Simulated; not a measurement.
LuN: the effect of screening

LuN:

```
Lu N
1.0
     0.00000    2.38300    2.38300
     2.38300    0.00000    2.38300
     2.38300    2.38300    0.00000
Lu N
1 1
Direct
  0.00000 0.00000 0.00000
  0.50000 0.50000 0.50000
```

Alike in all runs:

- Program: an electronic-structure code
- Task: single point
- Functional: HSE06 form with a typed share of exact exchange
- Potentials or basis: built-in PAW
- Cutoff: 420 eV (not typed: the program's choice for these potentials)
- k mesh: 5 × 5 × 5
- Occupations: fermi-dirac, width 0.05 eV
- Spin: no spin polarisation
- Screening (1/Å): 0.3
- Share of exact exchange: 0.25

One run gave: gap on the mesh 1.29 eV; pressure -0.8 GPa. Which screening did it use?
A. 0.1
B. 0.2
C. 0.15
D. 0.3

C.

```tsv
screening	gap on the mesh (eV)	pressure (GPa)
0.1	1.45	-0.8
0.15	1.29	-0.8
0.2	1.16	-0.7
0.3	0.96	-0.6
```

Caveats: all runs use coarse meshes; odd divisions of the mesh miss points on the zone boundary, where band edges often lie, so the gap on the mesh can be too wide; spin-orbit coupling is left out, which moves the levels of the heavy elements; the PAW data sets come from PBE, with cores solved anew for the run's functional, which leaves a small shift of forces and pressure; the thresholds are loose for stress.

A k mesh can miss the band edges.

Time and hardware: 4 timed runs behind this (inputs of 2 atoms) took 11 s of wall time each, on 2 threads of Arm Neoverse V2. Launch command: `dft run input.yaml --threads 2 --pin off --max-ram 5632MiB --backend cpu --events-out ev --progress --plain --runs-dir out`. The hosts were shared, so the times are rough. The program was a development build.
